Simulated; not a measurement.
Free-standing sheet of SnS2, cell area 11.630 Å²:

```yaml
crystal:
  lattice:
    - [3.66465, 0.00000, 0.00000]
    - [-1.83232, 3.17368, 0.00000]
    - [0.00000, 0.00000, 31.91554]
  periodic: [true, true, false]
  atoms:
    - { symbol: S, position: [0.00000, 0.00000, 0.45351] }
    - { symbol: Sn, position: [0.33333, 0.66667, 0.50001] }
    - { symbol: S, position: [0.66667, 0.33333, 0.54652] }
```

All numbers below come from DFT PBE+D3(BJ), scalar-relativistic, plane waves, PAW. Cutoff 420 eV; k points 9×9×1 on the computed 3-atom cell (Γ-centred); Gaussian smearing, width 0.02 eV; no spin polarisation. The sheet is isolated along c (Coulomb cut-off).

In an external field along +c, atoms held, its energy changes by -6.150 meV a cell at +0.2 V/Å and by -6.148 meV at −0.2 V/Å.

Task: What dipole and polarisability along c does the sheet have?

Result: ΔE = −pF − αF²/2. The odd part gives p = −[ΔE(+F) − ΔE(−F)]/(2F) = 0.0000 e·Å a cell (none within the accuracy). The even part gives α = −[ΔE(+F) + ΔE(−F)]/F² = 0.3075 e·Å²/V.

Task: What thickness does that polarisability stand for?

Result: α/(ε0·A) = 0.3075 × 180.95/11.630 = 4.78 Å. For a slab of thickness t and dielectric constant ε this equals t(1 − 1/ε), so it is the thickness over which the sheet would screen the field wholly.

Task: Predict the energy change at +0.35 V/Å.

Result: −p·0.35 − α·0.35²/2 = -18.83 meV; the calculation gives -18.84 meV, so the response is still linear.

Time and hardware: 4 timed runs behind this (PBE+D3(BJ) single point; inputs of 3 atoms) took 11 to 98 s of wall time each, on one thread (processor not recorded). Launch command: `dft run input.yaml --threads 1 --pin off --max-ram 3072MiB --backend cpu --events-out ev --progress --plain --runs-dir out`. The program was a development build.
